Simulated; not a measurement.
Crystal: NaCrO2.

```
CELL_PARAMETERS angstrom
1.49540 0.86337 5.25411
-1.49540 0.86337 5.25411
0.00000 -1.72674 5.25411
ATOMIC_POSITIONS crystal
Cr 0.00000 0.00000 0.00000
Na 0.50000 0.50000 0.50000
O 0.73280 0.73280 0.73280
O 0.26720 0.26720 0.26720
```

The cell is a database's computed one.

```yaml
Program: an electronic-structure code
Task: relaxation of cell and atoms
Functional: PBEsol
Dispersion: D4
Potentials_or_basis: built-in PAW
Cutoff: "420 eV (not typed: the program's choice for these potentials)"
k_mesh: 10 × 10 × 10
Occupations: fermi-dirac, width 0.05 eV
Spin: collinear spin, ferromagnetic start
Starting_moments: "[3.0, 0.0, 0.0, 0.0] μB"
```

At the start: volume 10.18 Å³/atom.

Task: How do energy, volume and symmetry change on relaxing?

Result: It ends after 7 steps and the volume is 10.00 Å³/atom (-1.7 %); space group R-3m (No. 166, to 0.05 Å); moment 3.00 μB per cell.

Step by step:
```
step  energy change (eV)  largest force (eV/Å)  volume (Å³)
   1              0.0000                0.3250        40.70
   2             -0.0107                0.1226        40.33
   3             -0.0138                0.0069        40.04
   4             -0.0138                0.0016        40.04
   5             -0.0112                0.0020        40.04
   6             -0.0114                0.0015        40.01
   7             -0.0112                0.0016        40.01
```

Final structure:
```
CELL_PARAMETERS angstrom
1.48716 0.85861 5.22230
-1.48716 0.85861 5.22230
0.00000 -1.71722 5.22230
ATOMIC_POSITIONS crystal
Cr 0.00000 0.00000 0.00000
Na 0.50000 0.50000 0.50000
O 0.73214 0.73214 0.73214
O 0.26786 0.26786 0.26786
```

Caveat: the plane-wave basis is chosen anew once the cell has moved, so the energies of steps on either side of that aren't comparable; the pressure holds a Pulay correction of +0.7 GPa for the finite cutoff; a cell with one magnetic atom can't hold antiferromagnetic order, which such compounds often take; the PAW data sets come from PBE, with cores solved anew for the run's functional, which leaves a small shift of forces and pressure.

Run time: a run of the PBEsol+D4 cell relaxation behind this (4 atoms in its input) needed 97 s (wall time) on one thread of Intel Xeon at 2.3 GHz, with a peak memory of 0.52 GiB. Launch command: `dft run input.yaml --threads 1 --pin off --max-ram 3584MiB --backend cpu --events-out ev --progress --plain --runs-dir out`. The host was shared, and the program was a development build.
